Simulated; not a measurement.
**Troubleshooting: FePt**

We look at FePt: an experimental structure (space group P4/mmm), with 2 atoms per cell. Source: COD entry 1540807, which need not be the ambient phase.

Computed with DFT, PBE, PAW, plane waves, scalar-relativistic.

```yaml
crystal:
  lattice:
    - [2.721654, 0.0, 0.0]
    - [0.0, 2.721654, 0.0]
    - [0.0, 0.0, 3.7]
  atoms:
    - { symbol: Fe, position: [0.5, 0.5, 0.5], spin: 4.0 }
    - { symbol: Pt, position: [0.0, 0.0, 0.0] }
magnetization:
  spin_polarized: true
hamiltonian:
  xc: pbe
  pseudopotentials: { kind: paw }
basis:
  ecutwfc: 420
kpoints:
  mp_grid: { grid: [11, 11, 9] }
scf:
  occupations: { method: fermi_dirac, width: 0.1 }
  lower_state_search: "off"
  max_iter: 8
output:
  forces: true
  stress: true
```

The starting density is a sum of atomic densities.

With one magnetic atom in the cell its copies can only be parallel; orders in a larger cell may lie lower. Only one magnetic start was run, with no search, so the state need not be the lowest.

Command:
```sh
dft run input.yaml --threads 2 --pin off --max-ram 5120MiB --backend cpu --events-out ev --progress --plain --runs-dir out
```

Wall time and machine: 3.1 s on 2 threads of Arm Neoverse V2 (shared host), peak memory 0.34 GiB.

```
iteration  Harris–Foulkes energy + 17006 (eV)  largest residual (eV)  M (μB)  absolute moment (μB)
        1                              0.4935               2.01e+01    2.42                  2.53
        2                              1.6996               2.61e+00    3.56                  3.64
        3                              2.1652               3.39e-01    3.45                  3.56
        4                              2.1123               2.09e-01    3.41                  3.53
        5                              2.0793               1.19e-01    3.40                  3.53
        6                              1.7885               2.67e+00    3.08                  3.25
        7                              2.0341               1.20e-02    3.32                  3.48
        8                              2.0297               1.47e-03    3.27                  3.44
```

The run ends with: did not converge after 8 iterations: dr2 = 1.47e-3 (threshold 1.00e-7), under the density mixer `msr1`, which `scf.mixing.algorithm: auto` chose by the deck's other keys (type `scf.mixing.algorithm: msr1` to keep it) [...]

Q: What is going wrong, and which changes make it converge?

A: The run is cut off after 8 iterations, too early to settle (residual 2.0e+01 eV at the start, 1.5e-03 eV at the end). The setting at fault is “iteration limit 8”: with the default settings (MSR1 mixing, preconditioner none) the same cell converges in 13 iterations, ferromagnetic, site moments Fe1 2.94, Pt2 0.39 μB, total 3.27 μB per cell, no gap on the k-mesh. The iteration limit is simply too low. Changes that cure it: iteration limit raised to 200 (13 iterations).
